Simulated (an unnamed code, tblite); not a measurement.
FeAsS: GFN2-xTB, run from Python

These are simulated results from tblite 0.8.0, not measurements. The cell began as a database structure and was relaxed with r2SCAN in plane waves (unnamed code). It may be hypothetical. All runs are without spin polarisation, and a magnetic state may lie lower.

It is monoclinic, P2_1/c (No. 14); a = 5.697 Å, b = 5.643 Å, c = 5.715 Å, β = 111.7° in the conventional setting, 14.22 Å³ an atom. Fe has 3 S at 2.18–2.21 Å and 3 As at 2.37–2.40 Å; As has 1 S at 2.37 Å and 3 Fe at 2.37–2.40 Å; S has 3 Fe at 2.18–2.21 Å and 1 As at 2.37 Å.

tblite solves periodic systems at the zone centre alone, so the script builds a cluster of 2×2×2 conventional cells (96 atoms), which folds in a coarse mesh of k points.

run.py reads:

```python
import json
from ase import Atoms
from ase.build import make_supercell
from ase.units import Bohr, GPa, Hartree
from tblite.interface import Calculator

atoms = Atoms(['Fe', 'Fe', 'Fe', 'Fe', 'As', 'As', 'As', 'As', 'S', 'S', 'S', 'S'],
              cell=[[5.69728465, 0.0, -0.00229882], [0.0, 5.64298504, 0.0], [-2.11290228, 0.0, 5.30990215]],
              scaled_positions=[[0.712634576, 0.508687307, 0.20375586], [0.287365424, 0.491312693, 0.79624414], [0.287365424, 0.008687307, 0.29624414], [0.712634576, 0.991312693, 0.70375586], [0.147249189, 0.630411074, 0.37122248], [0.852750811, 0.130411074, 0.12877752], [0.147249189, 0.869588926, 0.87122248], [0.852750811, 0.369588926, 0.62877752], [0.347698644, 0.130324569, 0.677640897], [0.652301356, 0.630324569, 0.822359103], [0.347698644, 0.369675431, 0.177640897], [0.652301356, 0.869675431, 0.322359103]],
              pbc=True)
cluster = make_supercell(atoms, [[2, 0, 0], [0, 2, 0], [0, 0, 2]])
calc = Calculator('GFN2-xTB', cluster.numbers, cluster.positions / Bohr, lattice=cluster.cell[:] / Bohr, periodic=cluster.pbc)
calc.set('temperature', 0.02 / Hartree)
calc.set('max-iter', 150)
res = calc.singlepoint()
levels = res.get('orbital-energies') * Hartree
nv = round(res.get('orbital-occupations').sum() / 2)
cells = len(cluster) // len(atoms)
out = {'energy_per_cell': res.get('energy') * Hartree / cells, 'homo': levels[nv - 1], 'lumo': levels[nv],
       'stress': (-res.get('virial') * Hartree / cluster.get_volume() / GPa).tolist(), 'charges': res.get('charges')[:len(atoms)].tolist(), 'electrons': 2 * nv / cells}
json.dump(out, open('results.json', 'w'))
for key, value in out.items():
    print(key, value)
```

Command: `python run.py`.

Output:

```
------------------------------------------------------------
  cycle        total energy    energy error   density error
------------------------------------------------------------
      1     -269.2706590039  -2.7040355E+02   4.8341772E-01
      2      457.8818648881   7.2715252E+02   1.2714054E+00
      3     -248.7683972384  -7.0665026E+02   2.6269425E-01
      4      482.0641723349   7.3083257E+02   9.8042890E-01
      5     -276.8168586928  -7.5888103E+02   1.7210221E-01
      6     -286.5800807394  -9.7632220E+00   6.2603862E-02
      7     -281.9510984172   4.6289823E+00   9.9063785E-02
      8     -286.0074256469  -4.0563272E+00   5.7851328E-02
      9     -285.4949412726   5.1248437E-01   7.6322640E-02
     10     -286.0545412180  -5.5959995E-01   3.7682224E-02
     11     -286.5846778670  -5.3013665E-01   3.8960817E-02
     12     -286.9071404266  -3.2246256E-01   1.1933736E-02
     13     -286.9055952769   1.5451497E-03   1.1663804E-02
     14     -286.8936191350   1.1976142E-02   9.7895541E-03
     15     -286.9082212864  -1.4602151E-02   1.0248120E-02
     16     -286.9260699624  -1.7848676E-02   7.7007697E-03
     17     -286.9318696800  -5.7997177E-03   4.2147243E-03
     18     -286.9314746735   3.9500649E-04   4.1879379E-03
     19     -286.9307107351   7.6393839E-04   3.2325365E-03
     20     -286.9293064786   1.4042566E-03   3.1284948E-03
     21     -286.9297578798  -4.5140125E-04   2.8963842E-03
     22     -286.9319768348  -2.2189550E-03   1.7433188E-03
     23     -286.9320472883  -7.0453448E-05   1.5406969E-03
     24     -286.9320637218  -1.6433517E-05   1.4939935E-03
     25     -286.9322489402  -1.8521836E-04   1.2848198E-03
     26     -286.9323156045  -6.6664308E-05   1.0783591E-03
     27     -286.9322310746   8.4529874E-05   1.1949090E-03
     28     -286.9323449365  -1.1386190E-04   8.9146532E-04
     29     -286.9324196950  -7.4758459E-05   7.8408597E-04
     30     -286.9324364456  -1.6750633E-05   7.4230139E-04
     31     -286.9324423077  -5.8621164E-06   8.0169122E-04
     32     -286.9324488798  -6.5720462E-06   7.9213947E-04
     33     -286.9324343131   1.4566696E-05   7.6741940E-04
     34     -286.9324287941   5.5189958E-06   6.4757648E-04
     35     -286.9324610170  -3.2222963E-05   4.7931227E-04
     36     -286.9324686772  -7.6601859E-06   3.5482218E-04
     37     -286.9324584134   1.0263848E-05   3.5411066E-04
     38     -286.9324671686  -8.7552121E-06   2.6659816E-04
     39     -286.9324730429  -5.8743701E-06   2.5400303E-04
     40     -286.9324743356  -1.2926124E-06   2.1174549E-04
     41     -286.9324747734  -4.3782745E-07   2.0777958E-04
     42     -286.9324738279   9.4551302E-07   2.1189083E-04
     43     -286.9324724587   1.3691487E-06   2.1936704E-04
     44     -286.9324695545   2.9042644E-06   2.6953876E-04
     45     -286.9324683480   1.2065059E-06   2.0607309E-04
     46     -286.9324673642   9.8371407E-07   1.7481849E-04
     47     -286.9324693892  -2.0249374E-06   1.7400908E-04
     48     -286.9324717501  -2.3609063E-06   1.3156432E-04
     49     -286.9324716528   9.7275688E-08   1.2912592E-04
     50     -286.9324713470   3.0581162E-07   1.3157433E-04
     51     -286.9324689541   2.3929162E-06   1.4597932E-04
     52     -286.9324675740   1.3800450E-06   1.6584411E-04
     53     -286.9324702140  -2.6399151E-06   1.3445238E-04
     54     -286.9324716374  -1.4234375E-06   1.2337301E-04
     55     -286.9324742968  -2.6594223E-06   1.0066918E-04
     56     -286.9324746239  -3.2713046E-07   9.5593759E-05
     57     -286.9324747729  -1.4897222E-07   9.5959699E-05
     58     -286.9324750567  -2.8376337E-07   9.5057979E-05
     59     -286.9324748329   2.2375355E-07   8.6611060E-05
     60     -286.9324746671   1.6580668E-07   8.4534228E-05
     61     -286.9324746827  -1.5541616E-08   8.4479124E-05
     62     -286.9324747181  -3.5449773E-08   8.4013730E-05
     63     -286.9324747522  -3.4106733E-08   8.2996570E-05
     64     -286.9324747613  -9.1245624E-09   8.2871970E-05
     65     -286.9324747072   5.4185307E-08   8.2625679E-05
     66     -286.9324750246  -3.1747561E-07   7.9900269E-05
     67     -286.9324752768  -2.5221414E-07   7.4774432E-05
     68     -286.9324752722   4.6139235E-09   7.5550692E-05
     69     -286.9324753412  -6.8978068E-08   7.4604868E-05
     70     -286.9324753934  -5.2182145E-08   7.4827933E-05
     71     -286.9324752966   9.6804570E-08   7.0983133E-05
     72     -286.9324752902   6.3652692E-09   7.0548437E-05
     73     -286.9324751839   1.0634869E-07   7.1184524E-05
     74     -286.9324750727   1.1112684E-07   7.3424848E-05
     75     -286.9324754462  -3.7346558E-07   8.0581675E-05
     76     -286.9324754890  -4.2778652E-08   7.4895656E-05
     77     -286.9324754499   3.9079680E-08   6.8219024E-05
     78     -286.9324754865  -3.6547419E-08   6.1690889E-05
     79     -286.9324754390   4.7462265E-08   6.4873214E-05
     80     -286.9324753991   3.9931820E-08   8.5110217E-05
     81     -286.9324753683   3.0766216E-08   9.0395850E-05
     82     -286.9324752130   1.5524944E-07   7.8503800E-05
     83     -286.9324752656  -5.2543385E-08   7.0459677E-05
     84     -286.9324753589  -9.3287383E-08   6.3464232E-05
     85     -286.9324753852  -2.6338341E-08   5.4984547E-05
     86     -286.9324753860  -8.2087581E-10   5.0218890E-05
     87     -286.9324754842  -9.8159489E-08   5.0094684E-05
     88     -286.9324754751   9.0764729E-09   5.0273907E-05
     89     -286.9324755746  -9.9529359E-08   4.6697551E-05
     90     -286.9324755782  -3.5532253E-09   3.0363772E-05
     91     -286.9324755803  -2.0778543E-09   2.8278896E-05
     92     -286.9324755919  -1.1631812E-08   2.6806945E-05
     93     -286.9324755839   7.9978690E-09   2.6450781E-05
     94     -286.9324755778   6.1593255E-09   2.5723148E-05
     95     -286.9324755886  -1.0823896E-08   2.5336273E-05
     96     -286.9324755865   2.0490347E-09   2.5408798E-05
     97     -286.9324755932  -6.6729058E-09   2.5455478E-05
     98     -286.9324755985  -5.2534688E-09   2.4209612E-05
     99     -286.9324756028  -4.3007731E-09   2.1995378E-05
    100     -286.9324756235  -2.0713969E-08   2.0932847E-05
    101     -286.9324756202   3.2246703E-09   2.0326968E-05
    102     -286.9324756200   2.6074076E-10   2.0042764E-05
    103     -286.9324756136   6.4066512E-09   1.9247402E-05
------------------------------------------------------------

energy_per_cell -975.9787946060537
homo -10.95763257591503
lumo -10.957622830111895
stress [[-37.590586047290785, 1.850928287610669e-05, 3.511134738390652], [1.850928287567119e-05, -35.77871680689047, 2.8634111351339225e-05], [3.511134738390648, 2.863411135113998e-05, -37.224739435363745]]
charges [0.6967278366990988, 0.696889534864872, 0.6932283170884863, 0.7002212332935922, -0.1448742436865601, -0.1448546809022545, -0.14503229762885317, -0.1450267364743466, -0.5518400886939449, -0.5517002134885366, -0.5518246670155028, -0.551692432904022]
electrons 76.0
```

The cycle table is in hartree for the whole cluster, and the lines after it are in eV (the energy for one cell). The printed stress is in GPa and positive in compression, and the pressure is its mean diagonal.

GFN2-xTB gives no gap at the points read. On the same cell, plane-wave PBE (unnamed code, 6×4×6 k points and the special points) gives a gap of 0.71 eV and r2SCAN a gap of 0.83 eV; on shared hosts these took about 78 and 150 core-seconds on the 12-atom cell. Semilocal gaps usually lie below measured ones. This method closes a gap that PBE finds, a failure in kind.

The pressure on this cell is -36.9 GPa (positive in compression).

xTB was fitted mostly to molecules, and a small cluster samples few k points, so gaps, pressures and kinks along a curve can be far from a solid's.

Spin-orbit coupling is left out.
